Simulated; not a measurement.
**H₃OF: what each run costs**

Cell: 20 atoms, space group Pnma, a = 6.210 Å, b = 4.172 Å, c = 6.195 Å, α = 90.00°, β = 90.00°, γ = 90.00°.

All runs are DFT with the program on 1 thread of Intel Xeon 6975P-C (Granite Rapids) (x86_64; 16 cores open to the job, memory cap 3.0 GiB, no GPU), a shared host.

Task: Rank the runs by wall time, shortest first.
A. core holes on 2 sites, PBE, 420 eV, 3×3×3 k-points, fixed occupations, 40 atoms
B. relaxation of the ions, PBE, 420 eV, 3×5×3 k-points, smearing 0.02 eV
C. dielectric tensor by linear response, PBE, 420 eV, 3×5×3 k-points, fixed occupations

Result: B (21 s, 0.51 GiB), C (53 s, 0.86 GiB), A (2.1 min, 1.1 GiB).
